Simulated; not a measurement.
## BAsO₄ (I-4): zone-centre phonons and dielectric response

Perturbation theory with PBEsol on the PBEsol cell, ground state and force constants on a 6×6×6 mesh. (Simulation; spin polarisation is off.)

It is tetragonal, I-4 (No. 82); a = 4.513 Å, c = 6.797 Å in the conventional setting, 11.54 Å³ an atom. B has 4 O at 1.47 Å; As has 4 O at 1.70 Å; O has 1 B at 1.47 Å and 1 As at 1.70 Å.

```yaml
crystal:
  lattice:
    - [-2.25631, 2.25631, 3.39874]
    - [2.25631, -2.25631, 3.39874]
    - [2.25631, 2.25631, -3.39874]
  atoms:
    - { symbol: B, position: [0.75000, 0.25000, 0.50000] }
    - { symbol: As, position: [0.00000, 0.00000, 0.00000] }
    - { symbol: O, position: [0.40934, 0.29166, 0.43535] }
    - { symbol: O, position: [0.70834, 0.14369, 0.11768] }
    - { symbol: O, position: [0.85631, 0.97399, 0.56465] }
    - { symbol: O, position: [0.02601, 0.59066, 0.88232] }
```

Optical modes without the longitudinal term:
```csv
ω (cm⁻¹),degeneracy,"IR intensity, summed over the level ((D/Å)²/amu)"
205,2,0.97
350,1,7.87
369,1,0.00
460,2,9.72
479,1,0.00
558,1,0.08
776,1,0.19
813,2,7.16
892,1,32.23
912,2,61.53
943,1,0.00
```

All optical modes at Γ are real, from 205 to 943 cm⁻¹ without the longitudinal term; this says nothing of other wave vectors. With the long-range field the highest mode reaches 1090 cm⁻¹. Of the real levels 8 are infrared active, the strongest at 912 cm⁻¹.

The clamped-ion dielectric constant comes out as 3.03 along x and y, 3.11 along z. With the ions relaxed, ε⁰ is 5.4 along x and y, 6.4 along z. Born charges, averaged over directions: B +2.70, As +3.69, O -1.60 e.

For comparison, on the r2SCAN cell the mean ε∞ is 2.85 with r2SCAN (ground state on 6×6×6; least gap 5.52 eV), 2.99 with PBE (ground state on 6×6×6; least gap 4.86 eV).

The runs are scalar-relativistic, without spin-orbit coupling.

Time and hardware: 8 timed runs behind this took 7.2 to 97 s of wall time each (median 41 s), on 2 threads of AMD EPYC 7R13 (Zen 3). Among them: PBE band structure (6 atoms), 7.2 s; r2SCAN single point (6 atoms), 12 s; PBEsol relaxation (6 atoms), 28 s; PBE relaxation (6 atoms), 40 s; r2SCAN relaxation (6 atoms), 75 s; PBEsol phonon run, 92 s. Launch command: `dft run input.yaml --threads 2 --pin off --max-ram 20275MiB --backend cpu --events-out ev --progress --plain --runs-dir out`. This isn't a like-for-like benchmark. The hosts were shared, so the times are rough. The program was a development build.
